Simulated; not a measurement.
**Band structure of SrAlGeH**

```
Sr Al Ge H
1.0
     4.26579    0.00000    0.00000
    -2.13290    3.69428    0.00000
     0.00000    0.00000    4.96727
Sr Al Ge H
1 1 1 1
Direct
  0.33333 0.66667 0.00460
  0.00000 0.00000 0.45805
  0.66667 0.33333 0.56130
  0.00000 0.00000 0.10525
```

Atom numbers follow the list: Sr1, Al2, Ge3, H4.

Structure from Materials Project entry mp-980057 (possibly hypothetical), not relaxed further.

The calculation used DFT, r2SCAN, all-electron LAPW, scalar-relativistic.

Sampling and basis: a Γ-centred 7×7×6 k mesh, Fermi–Dirac smearing of 0.02 eV, basis error target 1 meV/atom, no spin polarisation.

Points in fractions of the reciprocal vectors of this cell: Γ (0, 0, 0), M (0.5, 0, 0), K (0.333, 0.333, 0), A (0, 0, 0.5), L (0.5, 0, 0.5), H (0.333, 0.333, 0.5). The path joins them by straight lines in the order Γ–M–K–Γ–A–L–H–A–L; legs that retrace an earlier one aren't tabulated. Energies are in eV from the top of the valence band.

List the levels at Γ between -5 and 3.5 eV.

-4.81, -1.33, -0.50 (×2), 1.77.

List the levels at K between -5 and 3.5 eV.

-3.60, -2.74, -0.63, 1.51, 3.27.

List the levels at L between -5 and 3.5 eV.

-4.15, -1.77, -1.47, 1.78.

What is the band gap?

1.02 eV, indirect from A (0, 0, 0.5) to M (0.5, 0, 0).

Kohn–Sham gaps of semilocal functionals usually fall short of measured ones.

Cost: the run behind this (4 atoms in its input) took 69 s of wall time on one thread (processor not recorded). The program was a development build.
